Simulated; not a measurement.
Crystal: Ga2O3.

```
Ga O
1.0
     2.31792    1.25813    4.47427
    -2.55099    1.42870    4.54915
     0.03118   -3.00436    4.61371
Ga O
4 6
Direct
  0.35532 0.35765 0.35486
  0.14258 0.14427 0.14809
  0.64685 0.64193 0.64522
  0.85929 0.85231 0.85450
  0.55159 0.94818 0.25058
  0.24989 0.55250 0.94857
  0.94469 0.25449 0.54970
  0.44761 0.05485 0.74695
  0.74922 0.44350 0.05594
  0.05295 0.75033 0.44558
```

The cell isn't the ideal one: cell sheared at random, sigma 0.03, atoms nudged by 0.01 Å.

- Program: an electronic-structure code
- Task: relaxation of cell and atoms
- Functional: PBEsol
- Potentials or basis: built-in PAW
- Cutoff: 420 eV (not typed: the program's choice for these potentials)
- k mesh: 7 × 7 × 6
- Occupations: fermi-dirac, width 0.05 eV
- Spin: no spin polarisation

At the start: volume 9.60 Å³/atom.

**Question.** How do energy, volume and symmetry change on relaxing?

**Answer.** It ends after 9 steps and the volume is 9.71 Å³/atom (+1.1 %); space group R-3c (No. 167, to 0.05 Å).

The path:
```tsv
step	energy change (eV)	largest force (eV/Å)	volume (Å³)
1	0.0000	0.9515	96.04
2	-0.3149	0.6077	96.78
3	-0.3970	0.0140	97.00
4	-0.3976	0.0031	96.95
5	-0.4206	0.0055	96.95
6	-0.4212	0.0010	97.07
7	-0.4221	0.0008	97.07
8	-0.4221	0.0002	97.07
9	-0.4221	0.0002	97.07
```

Final structure:
```
CELL_PARAMETERS angstrom
2.50003 1.44325 4.48298
-2.50031 1.44331 4.48293
-0.00009 -2.88717 4.48290
ATOMIC_POSITIONS crystal
Ga 0.35570 0.35570 0.35570
Ga 0.14430 0.14430 0.14430
Ga 0.64430 0.64430 0.64429
Ga 0.85570 0.85570 0.85570
O 0.55279 0.94722 0.25000
O 0.25000 0.55279 0.94722
O 0.94721 0.25000 0.55278
O 0.44721 0.05278 0.75000
O 0.75000 0.44722 0.05279
O 0.05279 0.75000 0.44722
```

Caveat: the plane-wave basis is chosen anew once the cell has moved, so the energies of steps on either side of that aren't comparable; the pressure holds a Pulay correction of +0.9 GPa for the finite cutoff; the PAW data sets come from PBE, with cores solved anew for the run's functional, which leaves a small shift of forces and pressure.

The PBEsol cell relaxation behind this (10 atoms in its input) took 4 min of wall time on 4 threads of Arm Neoverse V1, with a peak memory of 0.85 GiB. Launch command: `dft run input.yaml --threads 4 --pin off --max-ram 11264MiB --backend cpu --events-out ev --progress --plain --runs-dir out`. The host was shared with other jobs. The program was a development build.
